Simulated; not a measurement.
A 5-atom cell of Ag3SI started from a crystallographic database, relaxed with r2SCAN. Space group R3 (No. 146), trigonal; conventional cell a = 6.921 Å, c = 8.545 Å, 23.63 Å³ an atom. Around Ag lie 2 S at 2.54–2.58 Å and 2 I at 3.02–3.23 Å; around S lie 6 Ag at 2.54–2.58 Å; around I lie 6 Ag at 3.02–3.23 Å.

```cif
data_structure
_symmetry_space_group_name_H-M 'R3:H'
_symmetry_Int_Tables_number 146
_cell_length_a 6.9206
_cell_length_b 6.9206
_cell_length_c 8.5452
_cell_angle_alpha 90.000
_cell_angle_beta 90.000
_cell_angle_gamma 120.000
_cell_volume 354.44
loop_
_atom_site_label
_atom_site_type_symbol
_atom_site_symmetry_multiplicity
_atom_site_Wyckoff_symbol
_atom_site_fract_x
_atom_site_fract_y
_atom_site_fract_z
_atom_site_occupancy
Ag1 Ag 9 b 0.38691 0.12726 0.14619 1
S1 S 3 a 0.33333 0.66667 0.70260 1
I1 I 3 a 0.33333 0.66667 0.16106 1
```

The questions ask for values computed with an electronic-structure code on this geometry. Non-magnetic throughout; all numbers are computed.

**Question.** Is there a gap with r2SCAN, and of what kind?

**Answer.** With r2SCAN the valence top lies at k = (0.068, 0.354, -0.406) and the conduction bottom at Γ, 0.97 eV higher; the smallest vertical gap, at Γ, is 1.41 eV.

**Question.** What does LDA give for the gap (6×6×6 mesh)?

**Answer.** The LDA gap is indirect, 0.39 eV (k = (0.068, 0.354, -0.406) to Γ), below the direct gap of 0.81 eV at Γ. The gap differs by -0.58 eV from r2SCAN's.

**Question.** Estimate the gap with PBE+SOC on 6×6×6.

**Answer.** With PBE+SOC the valence top lies at k = (0.068, 0.354, -0.406) and the conduction bottom at Γ, 0.41 eV higher; the smallest vertical gap, at Γ, is 0.87 eV. The gap differs by -0.56 eV from r2SCAN's.

**Question.** What does HSE06 give for the gap (4×4×4 mesh)?

**Answer.** The HSE06 gap is indirect, 1.51 eV (k = (0.068, 0.354, -0.406) to Γ), below the direct gap of 1.98 eV at Γ. The gap differs by +0.54 eV from r2SCAN's.

**Question.** How does the gap change from r2SCAN to PBE0 (4×4×4)?

**Answer.** With PBE0 the valence top lies at k = (0.068, 0.354, -0.406) and the conduction bottom at Γ, 2.16 eV higher; the smallest vertical gap, at Γ, is 2.63 eV. The gap differs by +1.19 eV from r2SCAN's.

**Question.** What fraction of exact exchange does the dielectric-dependent hybrid take (1/ε∞ of PBE, averaged over directions)?

**Answer.** 0.114.

**Question.** Relaxed again with PBEsol, is the cell stable at the zone centre, and where do its optical modes lie?

**Answer.** All optical modes at Γ are real, from 49 to 251 cm⁻¹ without the longitudinal term; this says nothing of other wave vectors. With the long-range field the highest mode reaches 262 cm⁻¹. By the program's warning the force constants, and with them frequencies and ε⁰, aren't converged on this mesh.

**Question.** What do these levels agree on?

**Answer.** All these functionals give a gap of the same kind, indirect.

Only the levels marked +SOC include spin-orbit coupling.

Where an edge lies off the special points, it is a point of the mesh or the k point where a search put PBE's edge or least direct gap, reused for the other functionals, whose own edges may lie a little apart.

Coordinates of k points refer to the reciprocal vectors of the primitive cell of the runs.

The meshes of the hybrids are coarse, so their gaps aren't converged to the digits shown.

PBE's own run along the path (0.57 eV) came before the search for the edges and missed one, so it isn't listed.

Cost: 8 of the runs behind this took 15 s to 4.1 min of wall time each (median 59 s), on 2 threads (processor not recorded). Of these: LDA single point (5 atoms), 15 s; PBE band structure (5 atoms), 19 s; r2SCAN single point (5 atoms), 25 s; PBEsol relaxation (5 atoms), 77 s; r2SCAN relaxation (5 atoms), 83 s; PBEsol phonon run, 4.1 min. Launch command: `dft run input.yaml --threads 2 --pin off --max-ram 29491MiB --backend cpu --events-out ev --progress --plain --runs-dir out`. Each time covers all that its run computed. The program was a development build.
